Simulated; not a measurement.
EuCo2P2:

```
Eu Co P
1.0
    -1.89076    1.89076    5.43496
     1.89076   -1.89076    5.43496
     1.89076    1.89076   -5.43496
Eu Co P
1 2 2
Cartesian
  0.0000 0.0000 0.0000
  1.8908 0.0000 2.7175
  0.0000 1.8908 2.7175
  0.0000 0.0000 3.8273
  0.0000 0.0000 7.0426
```

The cell is a database's computed one.

Base run:

```yaml
Program: an electronic-structure code
Functional: LDA
Potentials_or_basis: built-in PAW
Cutoff: 420 eV
Density_cutoff: 1680 eV
k_mesh: 7 × 7 × 7
Occupations: fermi-dirac, width 0.05 eV
Spin: non-collinear spin, ferromagnetic start, spin-orbit coupling
Starting_moments: "[[7.0, 0.0, 0.0], [2.0, 0.0, 0.0], [2.0, 0.0, 0.0], [0.0, 0.0, 0.0], [0.0, 0.0, 0.0]] μB"
```

Its results: band gap on the k mesh none (metal or under the smearing width); pressure -8.4 GPa; net moment 7.59 μB per cell; largest force 0.215 eV/Å.

Problem. The run is repeated on the same cell with these changes: functional from LDA to r2SCAN; cutoff from 420 eV to 500 eV; density cutoff from 1680 eV to 2000 eV; moments at the start from [7.0, 0.0, 0.0, 2.0, 0.0, 0.0, 2.0, 0.0, to [4.04, 4.04, 4.04, 1.16, 1.16, 1.16, 1.1. What comes out?

Solution. Band gap on the k mesh none (metal or under the smearing width); pressure -0.5 GPa; net moment 8.24 μB per cell; largest force 0.062 eV/Å.

Caveats: without U or exact exchange the f levels are misplaced, which can close gaps and shift moments and volumes; the PAW data sets come from PBE, with cores solved anew for the run's functional, which leaves a small shift of forces and pressure; the magnetic or orbital state may not be the lowest (some runs).

Not every run made on this cell is shown here.

Wall-clock times with 5 atoms in the input: LDA band structure with spin-orbit coupling, 84 s on 2 threads of AMD EPYC 9R45 (Zen 5); r2SCAN band structure with spin-orbit coupling, 4.9 min on 2 threads of Intel Xeon 6975P-C (Granite Rapids). Launch command: `dft run input.yaml --threads 2 --pin off --max-ram 5632MiB --backend cpu --events-out ev --progress --plain --runs-dir out`. This isn't a like-for-like benchmark. The hosts were shared, and the program was a development build.
